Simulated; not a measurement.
# Ti2Co: a frozen normal mode

This session takes Ti2Co and sets out to freeze in mode 15 at growing amplitude.

Computed with an electronic-structure code (DFT PBEsol, scalar-relativistic, plane waves, PAW, unless a step's input says otherwise).

4 further runs of the same task are left out: 1 that didn't finish, 3 set aside as unsound or not needed. Runs told in other sessions of the task aren't counted.

### 1 The structure to begin with

The structure is cubic, space group Fd-3m (No. 227). Conventional cell: a = 6.979 Å, b = 6.979 Å, c = 6.979 Å, α = 90.00°, β = 90.00°, γ = 90.00°. Ti (site symmetry -3m) is surrounded by 6 Ti at 2.47 Å and 6 Co at 2.89 Å. Co (site symmetry -43m) has 12 Ti at 2.89 Å and 4 Co at 3.02 Å in its first shell of neighbours.

Structure file:

```
Ti Co
1.0
     0.00000    3.48951    3.48951
     3.48951    0.00000    3.48951
     3.48951    3.48951    0.00000
Ti Co
4 2
Direct
  0.12500 0.12500 0.12500
  0.62500 0.12500 0.12500
  0.12500 0.12500 0.62500
  0.12500 0.62500 0.12500
  0.50000 0.50000 0.50000
  0.75000 0.75000 0.75000
```

This cell was relaxed beforehand with the same method: volume 14.16 Å³/atom, gap on the mesh none (metal), site moments up to 1.0 μB.

### 2 Zero of energy

Reference values: F = -20079.0359 eV; pressure 0.09 GPa; largest force 0.000 eV/Å; gap on the mesh none (metal). It was computed beforehand with the settings of the runs below.

### 3 The scan: a frozen normal mode

Mode 15 of the phonon run on this cell, counted from the lowest, is frozen in: each atom moves by x times its row below, so x is the largest displacement.

```
atom      ux      uy      uz
 Ti1   0.577   0.577   0.577
 Ti2  -0.532   0.023   0.023
 Ti3   0.023   0.023  -0.532
 Ti4   0.023  -0.532   0.023
 Co5  -0.037  -0.037  -0.037
 Co6  -0.037  -0.037  -0.037
```

### 4 Point x = -0.120 Å

The input, input.yaml:

```yaml
crystal:
  lattice:
    - [0.0, 3.489513075, 3.489513075]
    - [3.489513075, 0.0, 3.489513075]
    - [3.489513075, 3.489513075, 0.0]
  atoms:
    - { symbol: Ti, position: [0.1150728224, 0.1150728224, 0.1150728224] }
    - { symbol: Ti, position: [0.6150728224, 0.1341449403, 0.1341449403] }
    - { symbol: Ti, position: [0.1341449403, 0.1341449403, 0.6150728224] }
    - { symbol: Ti, position: [0.1341449403, 0.6150728224, 0.1341449403] }
    - { symbol: Co, position: [0.5006353525, 0.5006353525, 0.5006353525], spin: 1.11 }
    - { symbol: Co, position: [0.7506353525, 0.7506353525, 0.7506353525], spin: 1.11 }
basis:
  ecutwfc: 420
kpoints:
  mp_grid: { grid: [12, 12, 12] }
hamiltonian:
  xc: pbesol
scf:
  occupations: { method: gaussian, width: 0.15 }
output:
  forces: true
  stress: true
  eigenvalues: true
  populations: true
magnetization:
  spin_polarized: true
```

Run with:

```console
> dft run input.yaml --threads 2 --pin off --max-ram 5120MiB --backend cpu --events-out ev --progress --plain --runs-dir out
```

Standard output, shortened:

```text
Warning: RAYON_NUM_THREADS=2 ignored (pool sized by the plan → 2); use --threads N
[...]
Pseudopotentials: kind: paw
Pseudopotential: Ti, paw, valence charge 12, recommended cutoff 420 eV (normal), Ti.paw
Pseudopotential: Co, paw, valence charge 17, recommended cutoff 420 eV (normal), Co.paw
Functional definition: PBEsol
[...]
Crystal: 6 atoms, lattice volume = 84.982 Å³
Basis set: ecut = 420 eV, 1687 PW (Γ), exchange–correlation on 72×72×72 points (8 copies of the dense FFT grid, shifted against one another)
Bands: 51, of which v1, the nominal top of the filled ones, is band 41 counted from 1 (40 counted from 0)
Symmetry: 6 space group operations
Space group: R3m (ITA 160), of the structure as read, at distance tolerance 4.4e-5 Å
Magnetic group: BNS 160.65 (UNI 1295), of the structure as read, at distance tolerance 4.4e-5 Å
k-points: 189 of 1728 (time reversal used)
[...]
Starting moments: Σ|m| = 2.22 μB on 2 of 6 sites
[...]
SCF iter   1: F=—  HF=-20081.418540 eV  |F-HF|=—  |Δ(HF+E_count)|=         —  Δρ=1.21e-1 (↑2.88e-2 ↓1.21e-1)  dr2=1.74e1  dr2_m=2.15e0  M=3.021 μB ∫|m|=3.926 μB  β_m=0.30  ethr=3.10e-3  ⟨swp⟩=4.3  Hψ=61295  notcnv=0
[...]
spin=Collinear: Kerker preconditioning applied to the charge; magnetization (m = ρ↑ − ρ↓) channel mixes plain (no charge-response kernel on spin).
[...]
SCF converged after 35 iterations
Magnetization: 1.5283 μB (41.7642 up, 40.2358 down)
Absolute magnetization: 2.2896 μB (∫|ρ↑−ρ↓|, with the PAW one-centre terms)
Spin contamination: 0.2345 ħ² per cell (⟨S²⟩ above its minimum at these occupations)
Per-site moments (μB) at R_I (Å): [(-0.009575772454827991, 0.9805407960578596), (-0.008082427746623393, 0.9790023560308259), (-0.008082427746623164, 0.9790023560308259), (-0.00808242774662309, 0.9790023560308259), (0.8753764896387455, 1.1732165626794306), (0.9104117974247731, 1.1854741704400498)]
Free energy (F): -20078.868173 eV
[...]
E sigma→0 (E₀):  -20078.810543 eV
Entropy (-TS):   -0.115259 eV (-19.210 meV/atom)
Fermi energy:    15.118946 eV
[...]
--- Forces (eV/Å), atoms counted from 1 ---
  atom   1  Ti     0.86072819     0.86072819     0.86072819
  atom   2  Ti    -0.82147940     0.04302963     0.04302963
  atom   3  Ti     0.04302963     0.04302963    -0.82147940
  atom   4  Ti     0.04302963    -0.82147940     0.04302963
  atom   5  Co    -0.06830200    -0.06830200    -0.06830200
  atom   6  Co    -0.05700388    -0.05700388    -0.05700388
[...]
--- Stress (GPa, compression-positive) ---
        0.031188      -0.357737      -0.357737
       -0.357737       0.031188      -0.357737
       -0.357737      -0.357737       0.031188
  P = ⅓ Tr σ = 0.0312 GPa (0.312 kbar)
--- Band table (eV; the first three rows and the last of 378) ---
[...]
--- Löwdin populations: 6 sites ---
  site symbol       q [e]    m [muB]
     0     Ti     11.9452    -0.0497
     1     Ti     11.9562    -0.0472
     2     Ti     11.9562    -0.0472
     3     Ti     11.9562    -0.0472
     4     Co     16.6843     0.8796
     5     Co     16.6813     0.9149
  spilling = 0.010009 (of n_electrons = 82.000000)
```

Run time: 2.7 min. Hardware: 2 threads of Intel Xeon 6975P-C (Granite Rapids), shared host; peak memory 1.7 GiB.

Per atom:

| atom | moment in the atom's sphere (μB) | Löwdin electrons |
| --- | --- | --- |
| Ti1 | -0.01 | 11.95 |
| Ti2 | -0.01 | 11.96 |
| Ti3 | -0.01 | 11.96 |
| Ti4 | -0.01 | 11.96 |
| Co5 | 0.88 | 16.68 |
| Co6 | 0.91 | 16.68 |

The Löwdin counts miss 0.82 of the 82 electrons, which the atomic orbitals do not span, so they are no charges.

### 5 Point x = 0.090 Å

The input, input.yaml:

```yaml
crystal:
  lattice:
    - [0.0, 3.489513075, 3.489513075]
    - [3.489513075, 0.0, 3.489513075]
    - [3.489513075, 3.489513075, 0.0]
  atoms:
    - { symbol: Ti, position: [0.1324453832, 0.1324453832, 0.1324453832] }
    - { symbol: Ti, position: [0.6324453832, 0.1181412947, 0.1181412947] }
    - { symbol: Ti, position: [0.1181412947, 0.1181412947, 0.6324453832] }
    - { symbol: Ti, position: [0.1181412947, 0.6324453832, 0.1181412947] }
    - { symbol: Co, position: [0.4995234856, 0.4995234856, 0.4995234856], spin: 1.11 }
    - { symbol: Co, position: [0.7495234856, 0.7495234856, 0.7495234856], spin: 1.11 }
basis:
  ecutwfc: 420
kpoints:
  mp_grid: { grid: [12, 12, 12] }
hamiltonian:
  xc: pbesol
scf:
  occupations: { method: gaussian, width: 0.15 }
output:
  forces: true
  stress: true
  eigenvalues: true
  populations: true
magnetization:
  spin_polarized: true
```

Run with:

```console
> dft run input.yaml --threads 2 --pin off --max-ram 5120MiB --backend cpu --events-out ev --progress --plain --runs-dir out
```

Standard output, shortened:

```text
Warning: RAYON_NUM_THREADS=2 ignored (pool sized by the plan → 2); use --threads N
[...]
[... 4 set-up lines as earlier in the session ...]
[...]
Crystal: 6 atoms, lattice volume = 84.982 Å³
Basis set: ecut = 420 eV, 1687 PW (Γ), exchange–correlation on 72×72×72 points (8 copies of the dense FFT grid, shifted against one another)
Bands: 51, of which v1, the nominal top of the filled ones, is band 41 counted from 1 (40 counted from 0)
[... 2 set-up lines as earlier in the session ...]
Magnetic group: BNS 160.65 (UNI 1295), of the structure as read, at distance tolerance 4.4e-5 Å
k-points: 189 of 1728 (time reversal used)
[...]
Entropy (-TS):   -0.115407 eV (-19.234 meV/atom)
Fermi energy:    15.122556 eV
[...]
--- Forces (eV/Å), atoms counted from 1 ---
  atom   1  Ti    -0.64603017    -0.64603017    -0.64603017
  atom   2  Ti     0.60664841    -0.02889334    -0.02889334
  atom   3  Ti    -0.02889334    -0.02889334     0.60664841
  atom   4  Ti    -0.02889334     0.60664841    -0.02889334
  atom   5  Co     0.04346793     0.04346793     0.04346793
  atom   6  Co     0.05369652     0.05369652     0.05369652
[...]
--- Stress (GPa, compression-positive) ---
        0.063046      -0.203426      -0.203426
       -0.203426       0.063046      -0.203426
       -0.203426      -0.203426       0.063046
  P = ⅓ Tr σ = 0.0630 GPa (0.630 kbar)
--- Band table (eV; the first three rows and the last of 378) ---
[...]
--- Löwdin populations: 6 sites ---
  site symbol       q [e]    m [muB]
     0     Ti     11.9493    -0.0410
     1     Ti     11.9554    -0.0412
     2     Ti     11.9554    -0.0412
     3     Ti     11.9554    -0.0412
     4     Co     16.6785     0.9583
     5     Co     16.6797     0.9437
  spilling = 0.010076 (of n_electrons = 82.000000)
```

Wall time 94 s (2 threads of Intel Xeon 6975P-C (Granite Rapids), shared host); peak memory 1.3 GiB.

### 6 x = -0.060 Å

The input, input.yaml:

```yaml
crystal:
  lattice:
    - [0.0, 3.489513075, 3.489513075]
    - [3.489513075, 0.0, 3.489513075]
    - [3.489513075, 3.489513075, 0.0]
  atoms:
    - { symbol: Ti, position: [0.1200364112, 0.1200364112, 0.1200364112] }
    - { symbol: Ti, position: [0.6200364112, 0.1295724702, 0.1295724702] }
    - { symbol: Ti, position: [0.1295724702, 0.1295724702, 0.6200364112] }
    - { symbol: Ti, position: [0.1295724702, 0.6200364112, 0.1295724702] }
    - { symbol: Co, position: [0.5003176763, 0.5003176763, 0.5003176763], spin: 1.11 }
    - { symbol: Co, position: [0.7503176763, 0.7503176763, 0.7503176763], spin: 1.11 }
basis:
  ecutwfc: 420
kpoints:
  mp_grid: { grid: [12, 12, 12] }
hamiltonian:
  xc: pbesol
scf:
  occupations: { method: gaussian, width: 0.15 }
output:
  forces: true
  stress: true
  eigenvalues: true
  populations: true
magnetization:
  spin_polarized: true
```

Run with:

```console
> dft run input.yaml --threads 2 --pin off --max-ram 5120MiB --backend cpu --events-out ev --progress --plain --runs-dir out
```

Standard output, shortened:

```text
Warning: RAYON_NUM_THREADS=2 ignored (pool sized by the plan → 2); use --threads N
[...]
[... 4 set-up lines as earlier in the session ...]
[...]
Crystal: 6 atoms, lattice volume = 84.982 Å³
Basis set: ecut = 420 eV, 1687 PW (Γ), exchange–correlation on 72×72×72 points (8 copies of the dense FFT grid, shifted against one another)
Bands: 51, of which v1, the nominal top of the filled ones, is band 41 counted from 1 (40 counted from 0)
[... 2 set-up lines as earlier in the session ...]
Magnetic group: BNS 160.65 (UNI 1295), of the structure as read, at distance tolerance 4.4e-5 Å
k-points: 189 of 1728 (time reversal used)
[...]
Entropy (-TS):   -0.114831 eV (-19.138 meV/atom)
Fermi energy:    15.124732 eV
[...]
--- Forces (eV/Å), atoms counted from 1 ---
  atom   1  Ti     0.42953711     0.42953711     0.42953711
  atom   2  Ti    -0.39885229     0.01782106     0.01782106
  atom   3  Ti     0.01782106     0.01782106    -0.39885229
  atom   4  Ti     0.01782106    -0.39885229     0.01782106
  atom   5  Co    -0.03618859    -0.03618859    -0.03618859
  atom   6  Co    -0.03013687    -0.03013687    -0.03013687
[...]
--- Stress (GPa, compression-positive) ---
        0.080938      -0.090887      -0.090887
       -0.090887       0.080938      -0.090887
       -0.090887      -0.090887       0.080938
  P = ⅓ Tr σ = 0.0809 GPa (0.809 kbar)
--- Band table (eV; the first three rows and the last of 378) ---
[...]
--- Löwdin populations: 6 sites ---
  site symbol       q [e]    m [muB]
     0     Ti     11.9522    -0.0361
     1     Ti     11.9549    -0.0366
     2     Ti     11.9549    -0.0366
     3     Ti     11.9549    -0.0366
     4     Co     16.6767     0.9854
     5     Co     16.6762     0.9898
  spilling = 0.010124 (of n_electrons = 82.000000)
```

Wall time 90 s (2 threads of Intel Xeon 6975P-C (Granite Rapids), shared host); peak memory 1.3 GiB.

### 7 All points together

All points in order; energies are free energies above the reference cell:

| x (Å) | ΔE (meV/cell) | force along the mode (eV/Å) | pressure (GPa) | moment (μB/cell) |
| --- | --- | --- | --- | --- |
| -0.120 | 167.7 | 2.821 | 0.0 | 1.53 |
| -0.060 | 41.5 | 1.390 | 0.1 | 1.75 |
| 0.000 | 0.0 | 0.000 | 0.1 | 1.81 |
| 0.090 | 93.9 | -2.102 | 0.1 | 1.66 |

### 8 What came out

| quantity | value |
| --- | --- |
| harmonic wavenumber of the mode | 265 cm⁻¹ |
| the same from the force at an amplitude of 0.060 Å | 266 cm⁻¹ |

What this shows: The force at the smallest amplitude gives 266 cm⁻¹ against 265 cm⁻¹ from the phonon run, so the curve is close to a parabola there. No sampled point lies below the undisturbed cell.
